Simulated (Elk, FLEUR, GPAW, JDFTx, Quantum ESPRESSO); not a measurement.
Equation of state of BN under LDA

Symmetry: F-43m, No. 216, cubic system. Conventional cell: a = 3.626 Å, b = 3.626 Å, c = 3.626 Å, α = 90.00°, β = 90.00°, γ = 90.00°. N (site symmetry -43m) has 4 B at 1.57 Å as nearest neighbours. B (site symmetry -43m) is surrounded by 4 N at 1.57 Å.

The cell is a database's computed one, not the measured one.

The cell was scaled at fixed shape and fractions and run with JDFTx, PseudoDojo-SR-LDA-0.4.1-standard with smoothed tails, cutoff 1143 eV; LDA, k mesh 13 × 13 × 13 on the cell of 2 atoms, fermi-dirac occupations of 0.05 eV, no spin polarisation, no spin-orbit coupling. Energies are those that the program minimises, any entropy of the smearing included.

```csv
V (Å³/atom),energy over the lowest row (meV/atom)
5.6017,4.41
5.7209,0.00
5.8401,1.88
5.9593,?
6.0785,22.29
6.1977,39.82
6.3168,61.64
```

Question: Fit the third-order Birch-Murnaghan form, give V0, B0 and B′, and predict the energy left open.

Answer: With y = (V0/V)^(2/3), E = E0 + (9 V0 B0/16) [(y - 1)³ B′ + (y - 1)² (6 - 4y)]. Least squares through the rows shown give V0 = 5.7432 Å³/atom, E0 = -0.11 meV, B0 = 400.0 GPa (1 eV/Å³ = 160.218 GPa) and B′ = 3.60, with a largest miss of 0.01 meV. At V = 5.9593 the form with these constants gives 9.48 meV; the run gave 9.49 meV an atom. Other set-ups at this level, from all their volumes (Å³/atom, GPa): Elk, all-electron APW+lo, large basis: V0 5.742, B0 402.7; FLEUR, all-electron, FLAPW: V0 5.737, B0 403.6; GPAW, the program's PAW data sets (release 1.2.1) made for this functional: V0 5.741, B0 403.3; Quantum ESPRESSO, PseudoDojo 0.4.1 SR LDA standard: V0 5.742, B0 400.5. Measured volume: 5.906 Å³/atom at 295 K (arxiv:cond-mat/0702656), so the fit lies -2.8 % from it. Measured modulus: 395 GPa at 300 K (arxiv:1208.3664), so the fit lies +1.3 % from it. The runs are for a static lattice.

Wall time of the runs with 2 atoms in the input, where recorded: LDA equation of state in Quantum ESPRESSO, 53 s on one thread of Arm Neoverse V2. The hosts were shared with other jobs. The version of Quantum ESPRESSO was 7.5.
